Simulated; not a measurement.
# How much does the functional matter for the cell of SnPd$_{3}$?

The starting cell is an entry of the Crystallography Open Database (1981):

```xyz
4
Lattice="3.9670 0.0000 0.0000 0.0000 3.9670 0.0000 0.0000 0.0000 3.9670" Properties=species:S:1:pos:R:3 pbc="T T T"
Sn    0.0000    0.0000    0.0000
Pd    1.9835    1.9835    0.0000
Pd    0.0000    1.9835    1.9835
Pd    1.9835    0.0000    1.9835
```

Atoms and cell were relaxed at zero pressure with plane-wave PAW DFT (one set of PAW datasets, made under PBE, for all functionals; 420 eV; 8×8×8 Γ-centred mesh, fermi-dirac occupations of width 0.100 eV; no spin polarisation, no spin-orbit coupling, no dispersion correction), keeping the symmetry (Pm-3m, No. 221).

How do the functionals compare with each other and with the entry?

The relaxed conventional cells:

| functional | a (Å) | volume (Å³/atom) | formation energy (eV/atom) |
| --- | --- | --- | --- |
| LDA | 3.938 | 15.27 | -0.539 |
| PBEsol | 3.974 | 15.69 | -0.539 |
| PBE | 4.039 | 16.48 | -0.502 |
| the entry | 3.967 | 15.61 | – |

LDA gives the smallest volume and PBE the largest, 7.9 % more, the usual order, since LDA overbinds and PBE's gradient terms loosen the lattice. Against the entry's volume: LDA -2.2 %, PBEsol +0.5 %, PBE +5.6 %; PBEsol comes nearest. The formation energies span 0.04 eV an atom.

Caveats: each relaxation keeps the start's symmetry, so a distorted cell may lie lower; computed cells are at 0 K with fixed nuclei, while the entry holds thermal expansion, often some tenths of a per cent in volume and more in soft crystals; formation energies are at zero smearing against the elements' usual phases under the same functional, gases as free molecules, uncorrected.

Run times: 4 timed runs behind this (inputs of 4 atoms) needed 12 to 15 s of wall time each, on 2 threads of Arm Neoverse V1. Launch command: `dft run input.yaml --threads 2 --pin off --max-ram 5632MiB --backend cpu --events-out ev --progress --plain --runs-dir out`. The hosts were shared, so the times are rough. The program was a development build.
